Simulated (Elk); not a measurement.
**SnSe: equation of state with LDA**

The system is SnSe.

```
CELL_PARAMETERS angstrom
0.00000 3.01000 3.01000
3.01000 0.00000 3.01000
3.01000 3.01000 0.00000
ATOMIC_POSITIONS crystal
Sn 0.00000 0.00000 0.00000
Se 0.50000 0.50000 0.50000
```

Measurements of this composition are mostly on another form, of space group No. 62.

* Program: Elk 11.2.3 (patched build)
* Task: equation of state
* Functional: LDA
* Potentials or basis: APW+lo converged
* rgkmax: 10
* k mesh: 8 × 8 × 8
* Occupations: fermi-dirac, width 0.05 eV
* Spin: no spin polarisation

| Property | Result |
| --- | --- |
| Equilibrium volume | 25.58 Å³/atom (rough: see the caveat) |
| Bulk modulus | 60 GPa (rough) |

Energy against volume, from the lowest point:
```
volume (Å³/atom)  energy (meV/atom)
          25.635               0.00
          26.180               2.53
          26.725               8.86
          27.271              18.69
          27.816              31.56
          28.362              47.20
          28.907              65.30
```

All runs of the series together: 2.8 min on 4 threads of Arm Neoverse V2, on a shared host.

Caveat: the minimum lies near or beyond the end of the volumes run.
